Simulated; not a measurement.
An input:

```yaml
crystal:
  lattice:
    - [3.2092715325, 0.0, 0.0]
    - [-1.6046357662, 2.7793106748, 0.0]
    - [0.0, 0.0, 5.21033]
  atoms:
    - { symbol: Mg, position: [0.3333333333, 0.6666666667, 0.25] }
    - { symbol: Mg, position: [0.6666666667, 0.3333333333, 0.75] }
hamiltonian:
  xc: lda
  pseudopotentials:
    kind: paw
    paw:
      Mg: "pseudopotentials/Mg.paw"
basis:
  ecutwfc: 420
  fft_grid_basis: typed
kpoints:
  mp_grid: { grid: [11, 11, 6], shift: [0, 0, 0] }
magnetization:
  spin_polarized: false
scf:
  occupations: { method: fermi_dirac, width: 0.1 }
relax:
  max_steps: 60
  f_tol: 0.01
  cell: {}
```

and its output:

```
Warning: the record states the generating functional pbe (its physics header spells it `PBE`), which answers neither for hamiltonian.xc's functional nor for the lda family's — results may be inconsistent (PPs are generated against a specific XC)
Engine: dft, aarch64-unknown-linux-gnu
Pseudopotentials: kind: paw
Pseudopotential: Mg, paw, valence charge 10, recommended cutoff 420 eV (normal) 
Functional definition: SPW92
  exchange = slater_x
  correlation = pw_c
Crystal: 2 atoms, lattice volume = 46.474 Å³
Basis set: ecut = 420 eV, 941 PW (Γ)
Bands: 14, of which v1, the nominal top of the filled ones, is band 10 counted from 1 (9 counted from 0)
Symmetry: 24 space group operations
Space group: P63/mmc (ITA 194), of the structure as read, at distance tolerance 3.6e-5 Å
k-points: 64 of 726
Non-local potential: Mg, projectors of the file, l = 0: 3, l = 1: 2, l = 2: 1
PAW form: soft (Blöchl's): semilocal exchange-correlation on the pseudo side does not see the compensation charge
PAW frozen core: Mg, regenerated for the run's functional, and the local potential with it (the file was generated under x = pbe(κ = 0.804, μ = 0.2195149727645171), c = pbe(β = 0.06672455060314922))
PAW one-centre angular grid: Mg, 110 points (default); XC on 64 Gauss nodes
Initial density: superposition of atomic densities (neutral atoms: chi_scale 0, normalization atom), corrected by the library's trained network
Initial wavefunctions: pseudopotential atomic-orbital guess
Functional: x = slater, c = lda
SCF iter   1: F=—  HF=-3803.212550 eV  |F-HF|=—  |Δ(HF+E_count)|=         —  Δρ=6.07e-3  dr2=6.30e-3  ethr=1.77e-3  ⟨swp⟩=5.0  Hψ=4564  notcnv=0
SCF iter   2: F=—  HF=-3803.205275 eV  |F-HF|=—  |Δ(HF+E_count)|=   7.28e-3  Δρ=2.51e-3  dr2=1.59e-3  ethr=3.15e-5  ⟨swp⟩=2.0  Hψ=1956  notcnv=0
SCF iter   3: F=—  HF=-3803.204736 eV  |F-HF|=—  |Δ(HF+E_count)|=   5.39e-4  Δρ=4.19e-4  dr2=8.11e-5  ethr=7.95e-6  ⟨swp⟩=2.0  Hψ=1408  notcnv=0
SCF iter   4: F=—  HF=-3803.204745 eV  |F-HF|=—  |Δ(HF+E_count)|=   8.88e-6  Δρ=4.57e-5  dr2=3.72e-7  ethr=4.06e-7  ⟨swp⟩=1.0  Hψ=896  notcnv=0
iter 5 did not close the SCF: its close was put off for the readings that it lacked (scf_convergence_deferred on its scf_iter line)
SCF iter   5: F=-3803.204745 eV  HF=-3803.204745 eV  |F-HF|=2.04e-8  |Δ(HF+E_count)|=   2.28e-7  Δρ=6.51e-6  dr2=7.44e-9  ethr=1.86e-9  ⟨swp⟩=2.0  Hψ=1543  notcnv=0
SCF iter   6: F=-3803.204745 eV  HF=-3803.204745 eV  |F-HF|=7.64e-11  |Δ(HF+E_count)|=   1.25e-8  Δρ=3.51e-7  dr2=2.04e-11  ethr=3.72e-11  ⟨swp⟩=1.9  Hψ=2828  notcnv=0
SCF 1 converged in 6 iterations: F = -3803.204745 eV  dr2 = 2.04e-11
relax step   1: F+E_penalty+E_count = -3803.20474474 eV  Δ(F+E_penalty+E_count) = +0.000e0 eV  max|allowed force component| = 4.395e-17 eV/Å  Δτ_max = 0.0000 Å  P = -2.513 GPa  Ω = 46.474 Å³  (6 SCF iters, dr2 threshold 1.00e-7 eV, accepted)
...
SCF iter   3: F=-3803.232037 eV  HF=-3803.232037 eV  |F-HF|=9.55e-12  |Δ(HF+E_count)|=   4.59e-8  Δρ=8.68e-8  dr2=1.53e-12  ethr=6.99e-11  ⟨swp⟩=4.0  Hψ=2582  notcnv=0
SCF 4 converged in 3 iterations: F = -3803.232037 eV  dr2 = 1.53e-12
relax step   4: F+E_penalty+E_count = -3803.23203716 eV  Δ(F+E_penalty+E_count) = -1.616e-5 eV  max|allowed force component| = 6.476e-17 eV/Å  Δτ_max = 0.0000 Å  P = -0.002 GPa  Ω = 43.211 Å³  energy of the carried Pulay correction = +6.741e-5 eV  (3 SCF iters, dr2 threshold 1.40e-8 eV, accepted)
Initial wavefunctions: pseudopotential atomic-orbital guess (no wavefunctions were taken with the density)
iter 1 solved again at ethr=1.63e-8 eV; its pass at ethr=3.10e-3 eV (dr2=3.27e-6 eV) is discarded
SCF iter   1: F=—  HF=-3803.231984 eV  |F-HF|=—  |Δ(HF+E_count)|=         —  Δρ=1.23e-5  dr2=7.86e-9  ethr=1.63e-8  ⟨swp⟩=4.0  Hψ=7350  notcnv=0
SCF iter   2: F=—  HF=-3803.231984 eV  |F-HF|=—  |Δ(HF+E_count)|=   3.04e-7  Δρ=5.53e-6  dr2=1.47e-9  ethr=3.93e-11  ⟨swp⟩=2.0  Hψ=1420  notcnv=0
SCF iter   3: F=—  HF=-3803.231984 eV  |F-HF|=—  |Δ(HF+E_count)|=   4.15e-9  Δρ=1.04e-6  dr2=5.49e-11  ethr=7.35e-12  ⟨swp⟩=2.3  Hψ=1579  notcnv=0
SCF iter   4: F=-3803.231984 eV  HF=-3803.231984 eV  |F-HF|=9.09e-13  |Δ(HF+E_count)|=  1.95e-10  Δρ=2.11e-8  dr2=1.13e-13  ethr=1.00e-12  ⟨swp⟩=5.0  Hψ=3014  notcnv=0
SCF 5 converged in 4 iterations: F = -3803.231984 eV  dr2 = 1.13e-13
relax step   5: F+E_penalty+E_count = -3803.23198386 eV  Δ(F+E_penalty+E_count) = +5.330e-5 eV  max|allowed force component| = 8.558e-17 eV/Å  Δτ_max = 0.0000 Å  P = -0.003 GPa  Ω = 43.211 Å³  stress off target by 3.62e-3 GPa  SCF on the basis re-selected at this cell (its energy is not comparable with the rows above)  (4 SCF iters)
basis re-selected at this cell: Δ(F+E_penalty+E_count) = +5.330e-5 eV, ΔP = -0.001 GPa vs the last step (what re-selecting the basis moved, of the pressure what is left beyond the Pulay correction that the steps carried, after the strain that the cell walked since its last selection, with what the two solves' SCF thresholds leave and, on support functions, any second-order correction that the steps lacked; it is no measure of the basis error at this ecutwfc). This SCF's stress stands 3.62e-3 GPa from its target on what of the cell is left free (relax.cell.stress_tol is 5.00e-2 GPa) and its largest allowed force component is 8.56e-17 eV/Å (relax.f_tol is 1.00e-2 eV/Å): within both
SCF converged after 4 iterations
Free energy (F): -3803.231984 eV
Harris-Foulkes:  -3803.231984 eV  (|F-HF|=9.09e-13)
Internal energy: -3803.214401 eV  (E = F + TS)
E sigma→0 (E₀):  -3803.223192 eV
Entropy (-TS):   -0.017583 eV (-8.791 meV/atom)
Fermi energy:    5.963960 eV
--- Per-component energies (eV) ---
  E_band       = -705.173863
  E_kinetic    = 151.153577
  E_local      = -3192.365659  (includes V_loc(G=0)·N_el)
  E_nonlocal   = 193.236879
  E_hartree    = 1137.030244
  E_xc         = -56.842166
  E_vxc        = -73.897844  (∫ρ·V_xc dr)
  E_paw        = -542.535453  (= ΣΔE_a)
  E_vpaw       = -57.361300  (= ΣTr[D̂ρ^β])
  E_aug_tail   = 0.000000  (compensation charges beyond the density's cutoff)
  E_ewald      = -1493.192783
  E_core_change = 0.300959  (= ΣΔE_core)
  E_smearing   = -0.017583  (= −TS)
  E_closure    = -0.000000  (closes the sum)
  Σ components = -3803.231984   (vs F -3803.231984, Δ=0.00e0)
--- Forces (eV/Å), atoms counted from 1 ---
  atom   1  Mg     0.00000000     0.00000000    -0.00000000
  atom   2  Mg    -0.00000000    -0.00000000     0.00000000
  max |Σ_I F_I| component: 4.63e-18 eV/Å
--- Stress (GPa, compression-positive) ---
       -0.001992      -0.000000      -0.000000
       -0.000000      -0.001992      -0.000000
       -0.000000      -0.000000      -0.003621
  P = ⅓ Tr σ = -0.0025 GPa (-0.025 kbar)
--- Relaxed structure (4 steps of the walk, 4 accepted, 1 SCFs on fresh bases) ---
  F+E_penalty+E_count = -3803.23198386 eV   max|allowed force component| = 8.558e-17 eV/Å   (the final SCF, on the basis selected at the relaxed cell)
  cell:  # Å, volume = 43.2111 Å³
    - [3.1325008919862687, -2.8176973416933138e-11, -2.8501678056473934e-18]
    - [-1.5662504459687323, 2.712825349851611, 1.4250839028014952e-18]
    - [-4.627316408841336e-18, 1.1164247202898994e-33, 5.0848940273427985]
  atoms:
    - { symbol: Mg, position: [0.3333333333333333, 0.6666666666666666, 0.25] }
    - { symbol: Mg, position: [0.6666666666666666, 0.33333333333333326, 0.75] }
```

A run of the calculation behind this (2 atoms in its input) took 3.4 s (wall time) on 4 threads (processor not recorded). The program was a development build.
